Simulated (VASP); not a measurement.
# MgSe: A learned difference between two levels of theory, by structures for the difference

MgSe, Fm-3m (no. 225), 16 atoms in the cell. PBE, delta-learned machine-learned force field; PAW potentials Se, Mg (PBE set).

| Structures for the difference | Force error with the learned difference (meV/Å) | Force error of the base level alone (meV/Å) | Time for a frame with the difference (s) | Time for a frame at the target level (s) | Time (s) |
|---|---|---|---|---|---|
| 8 | 4.5 | 55.8 | 11.0 | 34.5 | 794 |
| 30 | 3.1 | 55.8 | 10.8 | 34.6 | 1844 |

## Input of the first row

INCAR.step1:
```
SYSTEM = MgSe
PREC = Normal ; ENCUT = 280
EDIFF = 1E-6 ; ISMEAR = 0
SIGMA = 0.05 ; ALGO = Normal
LREAL = Auto ; LASPH = .True.
NELM = 80 ; NELMIN = 4
LWAVE = .False. ; LCHARG = .False.
GGA = PE ; KPAR = 4
NCORE = 2 ; IBRION = 11
ISIF = 2 ; NSW = 8
ISYM = 0
```

INCAR.step2, as INCAR.step1 but for:
```
- GGA = PE
+ METAGGA = R2SCAN
+ LMIXTAU = .True.
```

INCAR.step3:
```
SYSTEM = MgSe
ML_LMLFF = .True. ; ML_MODE = select
ML_ICRITERIA = 0 ; ML_CTIFOR = 0.002
LWAVE = .False. ; LCHARG = .False.
```

INCAR.step4:
```
SYSTEM = MgSe
ML_LMLFF = .True. ; ML_MODE = refit
LWAVE = .False. ; LCHARG = .False.
```

INCAR.step7:
```
SYSTEM = MgSe
PREC = Normal ; ENCUT = 280
EDIFF = 1E-6 ; ISMEAR = 0
SIGMA = 0.05 ; ALGO = Normal
LREAL = Auto ; LASPH = .True.
NELM = 80 ; NELMIN = 4
LWAVE = .False. ; LCHARG = .False.
GGA = PE ; KPAR = 4
NCORE = 2 ; IBRION = 11
ISIF = 2 ; NSW = 8
ISYM = 0 ; ML_LMLFF = .True.
ML_MODE = delta ; ML_OUTPUT_MODE = 1
```

KPOINTS.step1:
```
k-points
0
Monkhorst-Pack
  2 2 2
```

KPOINTS.step3:
```
k-points
0
Gamma
  1 1 1
```

POSCAR.fr.step1:
```
  0.249893164535    0.256275173529    0.242013323551
  0.252026558298    0.238053670668    0.757993897152
  0.254095790237    0.761165491729    0.234462041826
  0.230963594352    0.753892472217    0.761443573248
  0.759296808814    0.242960697960    0.245887175960
  0.760439726054    0.243254862262    0.742603440986
  0.745696534489    0.742689591809    0.245054485737
  0.747764318402    0.758452918781    0.747237651957
  0.989662107668    0.979974956098    0.012897281356
  0.979908985933    0.990454794953    0.499949373014
  0.003464693907    0.506464908393    0.970372638217
  0.016505197984    0.495979508033    0.485851264415
  0.512492938692    0.989175552294    0.989993624437
  0.486094754175    0.988853260940    0.507646261462
  0.495103633303    0.487549674149    0.003445208779
  0.503179441308    0.488291437645    0.522797858624

  0.235805794428    0.281392845766    0.228953289669
  0.247889888158    0.207283006051    0.750932405462
  0.256103884202    0.760739207285    0.249189436296
  0.222683900968    0.763681563460    0.717149043439
  0.726451260296    0.253161575716    0.234109806203
  0.778206847567    0.272538888698    0.727705565841
  0.744757582346    0.713227915723    0.245423435148
  0.739091828834    0.795394551209    0.703723629331
  0.961524068856    0.997867695507    0.979125528277
  0.987930482824    0.021991950368    0.465260292051
  0.987035685588    0.498147838710    0.979065957370
  0.009210283641    0.522465059488    0.463495494949
  0.482478642023    0.010522645106    0.007935363995
  0.452627236055    0.986603444653    0.486888323276
  0.516446228756    0.502948620048    0.013233728306
  0.483398035009    0.505294933014    0.521786159148

  0.239072111684    0.252066136842    0.219715558397
  0.243939317960    0.277947458295    0.674809545768
  0.224487046585    0.771350209150    0.218913920008
  0.236944568325    0.743182321303    0.733404175824
  0.742385158397    0.291064530745    0.205125361958
  0.754724098812    0.242768088526    0.681008238212
  0.777271038765    0.742347975379    0.202843288275
  0.739494397909    0.758233479816    0.717464691911
  0.979555654927    0.029916135959    0.951321764380
  0.959638513855    0.018857303220    0.468722422432
  0.019846602487    0.501785395765    0.954681245313
  0.990865062603    0.492280146684    0.454891864506
  0.501443772324    0.998649606803    0.956879165590
  0.494659608657    0.005227594195    0.498435314628
  0.499264329297    0.505117007692    0.981535244705
  0.467483571306    0.525708996401    0.471103180036

  0.264432242057    0.231313102772    0.210082159126
  0.294258356719    0.242711742836    0.665645508812
  0.288331024981    0.705933670482    0.184001374071
  0.289192952954    0.733893025732    0.663976283688
  0.810309306496    0.225919466681    0.161626512085
  0.764489677392    0.210759760754    0.714199065795
  0.753310061100    0.756061485192    0.200346136490
  0.776549199474    0.734716173166    0.692025968259
  0.023013126338    0.986916534545    0.920174991123
  0.034475665993    0.979957859870    0.442861636337
  0.030132203327    0.501767287410    0.942615848898
  0.958472702563    0.505889149674    0.454582198664
  0.490690974773    0.988842032192    0.978152739936
  0.563210248879    0.976228795544    0.429727747499
  0.524159168987    0.465592135861    0.936583245779
  0.569348793604    0.487986516838    0.427690869009

  0.350048266894    0.118795871793    0.224589956972
  0.319001232967    0.200106957285    0.684861663924
  0.386666677717    0.663046300886    0.169437301718
  0.377600767381    0.643431527384    0.719289898149
  0.846938918843    0.150957810016    0.210086834547
  0.840152999439    0.156446029820    0.709816172873
  0.849947644187    0.657437944894    0.204294463136
  0.829425578448    0.670084087146    0.721749931322
  0.107504703856    0.948357557953    0.898528338138
  0.092562637948    0.891353055619    0.487642771720
  0.146118907742    0.356123969588    0.982094979829
  0.109772816655    0.414602297801    0.413248527714
  0.573325048835    0.879457253318    0.005057088457
  0.591536001833    0.916844224504    0.446692985222
  0.625076356680    0.407760158278    0.944174485212
  0.576017722007    0.433244739421    0.466549212498

  0.476420330159    0.007822960039    0.216214820414
  0.466785289027    0.061298216746    0.640556161036
  0.495649090715    0.505842976610    0.184286165699
  0.478977724651    0.491875132271    0.676765960649
  0.017663496003    0.966865993152    0.215228628428
  0.987347670509    0.972437937490    0.720596589786
  0.993266361733    0.540968368495    0.161729316742
  0.978647290542    0.523737439589    0.670645939347
  0.243050389619    0.725521862643    0.973171706912
  0.229874027335    0.784350137743    0.489822996522
  0.218391759122    0.249653338050    0.965695934238
  0.207638785924    0.269291468936    0.468222806910
  0.731951180446    0.755014902734    0.961257874315
  0.754257702089    0.726230729094    0.418852983390
  0.757410123824    0.281493786737    0.905564654775
  0.748448357872    0.282333168088    0.407330113713

  0.430365744853    0.015455231803    0.249392988340
  0.457314316082    0.013024725709    0.734549209480
  0.444910235973    0.531918321165    0.239379296093
  0.434008282826    0.494954184985    0.774291733707
  0.952757872135    0.035547298508    0.233670300211
  0.940996740236    0.037925361853    0.754560896097
  0.948518458094    0.518324771842    0.210297740034
  0.938009976454    0.501684215694    0.697961717417
  0.201625200610    0.748913525160    0.004910057217
  0.156031305688    0.763567561393    0.522749590677
  0.212608680606    0.282347125780    0.959569673107
  0.230329849219    0.289298423830    0.444409199299
  0.719268455282    0.788936822401    0.969987744814
  0.619462568285    0.788931040282    0.488164071906
  0.689794516822    0.246250028916    0.045544825922
  0.731244381966    0.273464795710    0.459113056230
```

POSCAR.fr.step2:
```
  0.249893164535    0.256275173529    0.242013323551
  0.252026558298    0.238053670668    0.757993897152
  0.254095790237    0.761165491729    0.234462041826
  0.230963594352    0.753892472217    0.761443573248
  0.759296808814    0.242960697960    0.245887175960
  0.760439726054    0.243254862262    0.742603440986
  0.745696534489    0.742689591809    0.245054485737
  0.747764318402    0.758452918781    0.747237651957
  0.989662107668    0.979974956098    0.012897281356
  0.979908985933    0.990454794953    0.499949373014
  0.003464693907    0.506464908393    0.970372638217
  0.016505197984    0.495979508033    0.485851264415
  0.512492938692    0.989175552294    0.989993624437
  0.486094754175    0.988853260940    0.507646261462
  0.495103633303    0.487549674149    0.003445208779
  0.503179441308    0.488291437645    0.522797858624

  0.235805794428    0.281392845766    0.228953289669
  0.247889888158    0.207283006051    0.750932405462
  0.256103884202    0.760739207285    0.249189436296
  0.222683900968    0.763681563460    0.717149043439
  0.726451260296    0.253161575716    0.234109806203
  0.778206847567    0.272538888698    0.727705565841
  0.744757582346    0.713227915723    0.245423435148
  0.739091828834    0.795394551209    0.703723629331
  0.961524068856    0.997867695507    0.979125528277
  0.987930482824    0.021991950368    0.465260292051
  0.987035685588    0.498147838710    0.979065957370
  0.009210283641    0.522465059488    0.463495494949
  0.482478642023    0.010522645106    0.007935363995
  0.452627236055    0.986603444653    0.486888323276
  0.516446228756    0.502948620048    0.013233728306
  0.483398035009    0.505294933014    0.521786159148

  0.239072111684    0.252066136842    0.219715558397
  0.243939317960    0.277947458295    0.674809545768
  0.224487046585    0.771350209150    0.218913920008
  0.236944568325    0.743182321303    0.733404175824
  0.742385158397    0.291064530745    0.205125361958
  0.754724098812    0.242768088526    0.681008238212
  0.777271038765    0.742347975379    0.202843288275
  0.739494397909    0.758233479816    0.717464691911
  0.979555654927    0.029916135959    0.951321764380
  0.959638513855    0.018857303220    0.468722422432
  0.019846602487    0.501785395765    0.954681245313
  0.990865062603    0.492280146684    0.454891864506
  0.501443772324    0.998649606803    0.956879165590
  0.494659608657    0.005227594195    0.498435314628
  0.499264329297    0.505117007692    0.981535244705
  0.467483571306    0.525708996401    0.471103180036

  0.264432242057    0.231313102772    0.210082159126
  0.294258356719    0.242711742836    0.665645508812
  0.288331024981    0.705933670482    0.184001374071
  0.289192952954    0.733893025732    0.663976283688
  0.810309306496    0.225919466681    0.161626512085
  0.764489677392    0.210759760754    0.714199065795
  0.753310061100    0.756061485192    0.200346136490
  0.776549199474    0.734716173166    0.692025968259
  0.023013126338    0.986916534545    0.920174991123
  0.034475665993    0.979957859870    0.442861636337
  0.030132203327    0.501767287410    0.942615848898
  0.958472702563    0.505889149674    0.454582198664
  0.490690974773    0.988842032192    0.978152739936
  0.563210248879    0.976228795544    0.429727747499
  0.524159168987    0.465592135861    0.936583245779
  0.569348793604    0.487986516838    0.427690869009

  0.350048266894    0.118795871793    0.224589956972
  0.319001232967    0.200106957285    0.684861663924
  0.386666677717    0.663046300886    0.169437301718
  0.377600767381    0.643431527384    0.719289898149
  0.846938918843    0.150957810016    0.210086834547
  0.840152999439    0.156446029820    0.709816172873
  0.849947644187    0.657437944894    0.204294463136
  0.829425578448    0.670084087146    0.721749931322
  0.107504703856    0.948357557953    0.898528338138
  0.092562637948    0.891353055619    0.487642771720
  0.146118907742    0.356123969588    0.982094979829
  0.109772816655    0.414602297801    0.413248527714
  0.573325048835    0.879457253318    0.005057088457
  0.591536001833    0.916844224504    0.446692985222
  0.625076356680    0.407760158278    0.944174485212
  0.576017722007    0.433244739421    0.466549212498

  0.476420330159    0.007822960039    0.216214820414
  0.466785289027    0.061298216746    0.640556161036
  0.495649090715    0.505842976610    0.184286165699
  0.478977724651    0.491875132271    0.676765960649
  0.017663496003    0.966865993152    0.215228628428
  0.987347670509    0.972437937490    0.720596589786
  0.993266361733    0.540968368495    0.161729316742
  0.978647290542    0.523737439589    0.670645939347
  0.243050389619    0.725521862643    0.973171706912
  0.229874027335    0.784350137743    0.489822996522
  0.218391759122    0.249653338050    0.965695934238
  0.207638785924    0.269291468936    0.468222806910
  0.731951180446    0.755014902734    0.961257874315
  0.754257702089    0.726230729094    0.418852983390
  0.757410123824    0.281493786737    0.905564654775
  0.748448357872    0.282333168088    0.407330113713

  0.430365744853    0.015455231803    0.249392988340
  0.457314316082    0.013024725709    0.734549209480
  0.444910235973    0.531918321165    0.239379296093
  0.434008282826    0.494954184985    0.774291733707
  0.952757872135    0.035547298508    0.233670300211
  0.940996740236    0.037925361853    0.754560896097
  0.948518458094    0.518324771842    0.210297740034
  0.938009976454    0.501684215694    0.697961717417
  0.201625200610    0.748913525160    0.004910057217
  0.156031305688    0.763567561393    0.522749590677
  0.212608680606    0.282347125780    0.959569673107
  0.230329849219    0.289298423830    0.444409199299
  0.719268455282    0.788936822401    0.969987744814
  0.619462568285    0.788931040282    0.488164071906
  0.689794516822    0.246250028916    0.045544825922
  0.731244381966    0.273464795710    0.459113056230
```

6 further input files aren't shown.

Commands (each step's output is kept before the next begins):
```
cat potpaw_PBE.64/Se/POTCAR potpaw_PBE.64/Mg/POTCAR > POTCAR
# POSCAR.fr: 7 further structures after the one in POSCAR, taken evenly from ML_AB
cp INCAR.step1 INCAR
cp KPOINTS.step1 KPOINTS
cp POSCAR.step1 POSCAR
mpirun -np 8 vasp_std < POSCAR.fr > vasp.out
# POSCAR.fr: 7 further structures after the one in POSCAR, taken evenly from ML_AB
cp INCAR.step2 INCAR
mpirun -np 8 vasp_std < POSCAR.fr > vasp.out
# ML_AB written from the two interactive runs: energies, forces and stresses of the target level less those of the base level
cp INCAR.step3 INCAR
cp KPOINTS.step3 KPOINTS
cp POSCAR.step3 POSCAR
mpirun -np 8 vasp_gam > vasp.out
cp ML_ABN ML_AB
cp INCAR.step4 INCAR
mpirun -np 8 vasp_gam > vasp.out
# POSCAR.test: 7 further structures after the one in POSCAR, taken evenly from XDATCAR of a force-field run
cp INCAR.step1 INCAR
cp KPOINTS.step1 KPOINTS
cp POSCAR.step5 POSCAR
mpirun -np 8 vasp_std < POSCAR.test > vasp.out
# POSCAR.test: 7 further structures after the one in POSCAR, taken evenly from XDATCAR of a force-field run
cp INCAR.step2 INCAR
mpirun -np 8 vasp_std < POSCAR.test > vasp.out
cp ML_FFN ML_FF
# POSCAR.test: 7 further structures after the one in POSCAR, taken evenly from XDATCAR of a force-field run
cp INCAR.step7 INCAR
mpirun -np 8 vasp_std < POSCAR.test > vasp.out
```

Changes of the last row against the first:
```
(steps 1 and 2)
- NSW = 8
+ NSW = 30
```

VASP 6.6.1 took 794 s on 8 cores (Intel Xeon Platinum 8259CL @ 2.50GHz (Skylake/Cascade Lake)), a shared host.
